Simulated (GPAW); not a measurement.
Write an ASE script for GPAW 26.7.0 that does the following.

- Task: equation of state
- Functional: r2SCAN
- Potentials or basis: GPAW PAW data sets (gpaw-data 1.2.1)
- Cutoff: 600 eV
- Basis: pw
- k mesh: 8 × 8 × 8
- Occupations: fermi-dirac, width 0.05 eV
- Spin: no spin polarisation
- Maxiter: 150
- Eos scales: [0.94, 0.96, 0.98, 1.0, 1.02, 1.04, 1.06]

InAs:

```
CELL_PARAMETERS angstrom
0.00000 3.01800 3.01800
3.01800 0.00000 3.01800
3.01800 3.01800 0.00000
ATOMIC_POSITIONS crystal
In 0.00000 0.00000 0.00000
As 0.75000 0.75000 0.75000
```

One way to write it, as run:

run.py

```python
from ase import Atoms
from ase.eos import EquationOfState
from ase.io import Trajectory
from ase.units import GPa
from gpaw import GPAW, PW

atoms = Atoms(['In', 'As'],
              cell=[[0.0, 3.018, 3.018],
                    [3.018, 0.0, 3.018],
                    [3.018, 3.018, 0.0]],
              scaled_positions=[[0.0, 0.0, 0.0],
                                [0.75, 0.75, 0.75]],
              pbc=True)

traj = Trajectory('eos.traj', 'w')
volumes, energies = [], []
for x in [0.94, 0.96, 0.98, 1.0, 1.02, 1.04, 1.06]:
    a = atoms.copy()
    a.set_cell(atoms.cell * x**(1 / 3), scale_atoms=True)
    calc = GPAW(mode=PW(600),
                xc='MGGA_X_R2SCAN+MGGA_C_R2SCAN',
                kpts={'size': (8, 8, 8), 'gamma': True},
                occupations={'name': 'fermi-dirac', 'width': 0.05},
                nbands=18,
                convergence={'density': 1e-05, 'energy': 1e-05},
                maxiter=150,
                txt=f'eos-{x:.2f}.txt')
    a.calc = calc
    energies.append(a.get_potential_energy(force_consistent=True))
    volumes.append(a.get_volume())
    p = -a.get_stress()[:3].mean() / GPa
    calc.write(f'eos-{x:.2f}.gpw')
    traj.write(a)
    print(f'{x:.2f} {volumes[-1]:10.4f} A^3 {energies[-1]:14.6f} eV {p:9.3f} GPa', flush=True)

v0, e0, B = EquationOfState(volumes, energies, eos='birchmurnaghan').fit()
print(f'V0 = {v0:.4f} A^3, E0 = {e0:.6f} eV, B0 = {B / GPa:.2f} GPa')
```

Potentials or basis: GPAW PAW data sets (gpaw-data 1.2.1), pw.

Run with:

```sh
$ OMP_NUM_THREADS=1 python run.py
```

It gave:

The equilibrium volume is 28.43 Å³/atom (rough: see the caveat). The bulk modulus is 58 GPa (rough).

Caveat: the PAW data sets were made with another functional, which shifts forces and pressure a little.

Run time: 13 min on 1 thread of Intel(R) Xeon(R) Platinum 8175M CPU @ 2.50GHz (Skylake/Cascade Lake) (shared host), peak memory 0.91 GiB.
